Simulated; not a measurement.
# Si: do energies and stresses tell the same story?

The calculation used an electronic-structure code, DFT PBE, scalar-relativistic, plane waves, PAW.

Plane waves to 420 eV, a k mesh through Γ of 12×12×6 on the computed 4-atom cell and Gaussian smearing (0.02 eV); no spin polarisation.

Relaxed cell: P6_3/mmc, a = 3.851 Å, b = 3.851 Å, c = 6.365 Å, α = 90.00°, β = 90.00°, γ = 120.00°, 4 atoms in the primitive cell. This form isn't the element's structure at ambient conditions.

Energies at zero smearing and pressures from the stress tensor, at volumes with shape and atoms relaxed:
```csv
V (Å³/atom),E − E(first) (meV/atom),P (GPa)
17.987,0.00,14.86
18.600,-47.80,10.23
19.214,-79.20,6.28
19.827,-96.59,2.90
20.440,-102.02,0.01
21.053,-97.23,-2.45
21.666,-83.74,-4.54
22.484,-54.45,-6.85
```

Check P = −dE/dV between neighbouring volumes, and get the bulk modulus from the pressures alone.

With 1 eV/Å³ = 160.2 GPa:
```json
{"middle V (Å³/atom)": "18.294", "−ΔE/ΔV (GPa)": "12.489", "mean P (GPa)": "12.548"}
{"middle V (Å³/atom)": "18.907", "−ΔE/ΔV (GPa)": "8.205", "mean P (GPa)": "8.255"}
{"middle V (Å³/atom)": "19.520", "−ΔE/ΔV (GPa)": "4.544", "mean P (GPa)": "4.587"}
{"middle V (Å³/atom)": "20.133", "−ΔE/ΔV (GPa)": "1.418", "mean P (GPa)": "1.454"}
{"middle V (Å³/atom)": "20.747", "−ΔE/ΔV (GPa)": "-1.252", "mean P (GPa)": "-1.218"}
{"middle V (Å³/atom)": "21.360", "−ΔE/ΔV (GPa)": "-3.524", "mean P (GPa)": "-3.496"}
{"middle V (Å³/atom)": "22.075", "−ΔE/ΔV (GPa)": "-5.740", "mean P (GPa)": "-5.697"}
```

The two differ by 0.06 GPa at most. The mean of two end pressures misses the average over a step by about ΔV² P″/12, up to 0.06 GPa here; with that taken off 0.00 GPa remains. Around V = 20.440 Å³/atom, the two neighbours give B = −V ΔP/ΔV = 20.440 × 5.34 / 1.226 = 89.1 GPa, against B0 = 88.5 GPa from the Birch–Murnaghan fit of the energies.

Wall time of the runs with 4 atoms in the input, where recorded: PBE fixed-volume relaxation (7 runs), 4.4 to 6.5 s each on one thread of AMD EPYC 9R45 (Zen 5); PBE cell relaxation, 12 s on one thread of Intel Xeon 6975P-C (Granite Rapids); PBE single point, 44 s on one thread of AMD EPYC 9R45 (Zen 5). Launch command: `dft run input.yaml --threads 1 --pin off --max-ram 2560MiB --backend cpu --events-out ev --progress --plain --runs-dir out`. This isn't a like-for-like benchmark. The hosts were shared, and the program was a development build.
